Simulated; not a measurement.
**What DFT gives for ScCuO2**

```yaml
crystal:
  lattice:
    - [3.24111, 0.00000, 0.00000]
    - [-1.62055, 2.80689, 0.00000]
    - [0.00000, 0.00000, 11.44210]
  atoms:
    - { symbol: Cu, position: [0.33330, 0.66670, 0.25000] }
    - { symbol: Cu, position: [0.66660, 0.33330, 0.75000] }
    - { symbol: Sc, position: [0.00000, 0.00000, 0.00000] }
    - { symbol: Sc, position: [0.00000, 0.00000, 0.50000] }
    - { symbol: O, position: [0.33330, 0.66670, 0.08984] }
    - { symbol: O, position: [0.66660, 0.33330, 0.58984] }
    - { symbol: O, position: [0.33330, 0.66670, 0.41016] }
    - { symbol: O, position: [0.66670, 0.33340, 0.91016] }
```

Single point with r2SCAN, with U_eff = 5.72 eV on Cu d (all-electron-ortho-atomic projectors), no spin polarisation. Cutoff 500 eV, PAW datasets, 9×9×3 Γ-centred k mesh, fermi-dirac filling (width 0.1 eV).

Problem. What is the character of the valence top and the conduction bottom?

Solution. Within 0.7 eV of the edges, the states project mainly on Cu d (52 %), O p (32 %) and Cu s (13 %) below the gap and on Sc d (52 %) and Cu s (16 %) above it.

Problem. How is the charge shared?

Solution. Bader charges in e: Sc +2.11, Cu +0.56, O -1.33. In the mean Sc gives up most and O takes most.

Problem. What does the stress say?

Solution. The pressure is -2.0 GPa (compression positive), so with the atoms held at these fractions the cell would first shrink. The principal stresses -3.6, -3.6, 1.3 GPa differ, so its shape would change too.

Problem. Which atom feels the largest force, and which way?

Solution. The largest is on O5 (and as large on other atoms): 0.59 eV/Å, components (0.00, 0.00, -0.59). It makes 180° with the line to a nearest neighbour, Cu1 at 1.83 Å, pointing away from it.

Problem. What is the band gap?

Solution. The gap is 3.53 eV, indirect (the least direct gap found is 3.58 eV). A semilocal functional usually gives too small a gap.

Origin: a database entry at a rescaled volume.

Run time: the run behind this (8 atoms in its input) took 93 s of wall time on one thread (processor not recorded). The program was a development build.
